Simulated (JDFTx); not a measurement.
A run of JDFTx 1.7.0 (patched build) is set up as follows.

Contents of SiF4.in:

```
include SiF4.lattice
coords-type Lattice
include SiF4.ionpos

ion-species pseudo/Si.upf
ion-species pseudo/F.upf
elec-cutoff 50 400
elec-ex-corr gga-x-b88 gga-c-lyp
kpoint-folding 3 3 3
elec-smearing Fermi 0.0018374661
elec-n-bands 23
electronic-SCF nIterations 100 energyDiffThreshold 1e-09
electronic-minimize nIterations 30 energyDiffThreshold 1e-7
core-overlap-check none
converge-empty-states yes
forces-output-coords Cartesian

dump-name run.$VAR
dump End Ecomponents EigStats BandEigs Kpoints Forces Stress
```

The input SiF4.lattice:

```
lattice \
   -5.0555002084     5.1067416063     5.0607038149 \
    5.0462469566    -5.0180683243     5.0232719309 \
    5.1377204157     5.1607831814    -5.1095418024
```

The input SiF4.ionpos:

```
ion Si     0.0189950400     0.0063386800     0.9794644900 1
ion F      0.3275004400     0.3414901400     0.3279582700 1
ion F      0.6465411500     0.9951784100     0.9954250800 1
ion F      0.9951132800     0.9460835900     0.6302816400 1
ion F      0.0118500900     0.7109091800     0.0668705200 1
```

Potentials or basis: SG15-PBE-1.2 with smoothed tails.

Command:

```console
$ jdftx -c 1 -i SiF4.in -o SiF4.out
```

Q: What does it give for the band gap on the k mesh?

A: 6.94 eV, indirect (least direct gap 7.11 eV).

Q: What does it give for the pressure?

A: 3.0 GPa.

Q: Estimate the largest force.

A: 5.708 eV/Å.

Stress tensor (GPa, compression positive):
```
 3.83  4.99  4.59
 4.99  3.84 -6.26
 4.59 -6.26  1.45
```

Caveat: the k mesh is coarse (spacing up to 0.55 Å⁻¹), so the values aren't converged; the cores of the potentials overlap; forces may be off by hundredths of an eV/Å; the potentials were made for another functional, which shifts forces and pressure; an odd mesh through Γ misses points on the zone boundary, where band edges often lie. Expect the measured gap to be larger: semilocal functionals such as BLYP lack the derivative discontinuity.

The BLYP single point behind this (5 atoms in its input) took 4.9 min of wall time on one thread of Intel Xeon Platinum 8259CL (Skylake/Cascade Lake). The host was shared, so the time is rough.
